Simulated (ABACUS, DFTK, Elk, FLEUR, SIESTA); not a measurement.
Equation of state of ScF3 under PBEsol

It takes space group Pm-3m (No. 221, cubic). The conventional cell has a = 4.012 Å, b = 4.012 Å, c = 4.012 Å, α = 90.00°, β = 90.00°, γ = 90.00°. Sc (site symmetry m-3m) has 6 F at 2.01 Å as nearest neighbours. F (site symmetry 4/mmm) is surrounded by 2 Sc at 2.01 Å.

The cell was scaled at fixed shape and fractions and run with SIESTA, files PseudoDojo sr-pbesol-0.4.1-standard, DZP (energy shift 0.003 Ry; two zetas on semicore shells); PBEsol, k mesh 7 × 7 × 7 on the cell of 4 atoms, fermi-dirac occupations of 0.05 eV, no spin polarisation, no spin-orbit coupling. Energies are those that the program minimises, any entropy of the smearing included.

| V (Å³/atom) | energy over the lowest row (meV/atom) |
| --- | --- |
| 15.1809 | 34.53 |
| 15.5039 | 18.69 |
| 15.8269 | 7.95 |
| 16.1499 | 1.83 |
| 16.4729 | 0.00 |
| 16.7959 | ? |
| 17.1189 | 6.87 |

Problem. Fit the third-order Birch-Murnaghan form, give V0, B0 and B′, and predict the energy left open.

Solution. With y = (V0/V)^(2/3), E = E0 + (9 V0 B0/16) [(y - 1)³ B′ + (y - 1)² (6 - 4y)]. Least squares through the rows shown give V0 = 16.4726 Å³/atom, E0 = -0.04 meV, B0 = 93.93 GPa (1 eV/Å³ = 160.218 GPa) and B′ = 4.60, with a largest miss of 0.05 meV. At V = 16.7959 the form with these constants gives 1.75 meV; the run gave 1.79 meV an atom. Other set-ups at this level, from all their volumes (Å³/atom, GPa): ABACUS, PseudoDojo NC SR 0.4.1 PBEsol standard, plane waves: V0 16.206, B0 96.58; DFTK, PseudoDojo SR PBEsol 0.4.1 standard (PBEsol): V0 16.206, B0 96.64; Elk, all-electron APW+lo, large basis: V0 16.246, B0 96.27; FLEUR, all-electron, FLAPW: V0 16.247, B0 96.07. Measured volume: 16.14 Å³/atom (arxiv:1612.02755), so the fit lies +2.1 % from it. The runs are for a static lattice.

Wall times with 4 atoms in the input, where recorded: PBEsol equation of state in SIESTA, 4.5 min on one thread. The hosts were shared with other jobs, which can slow a run.
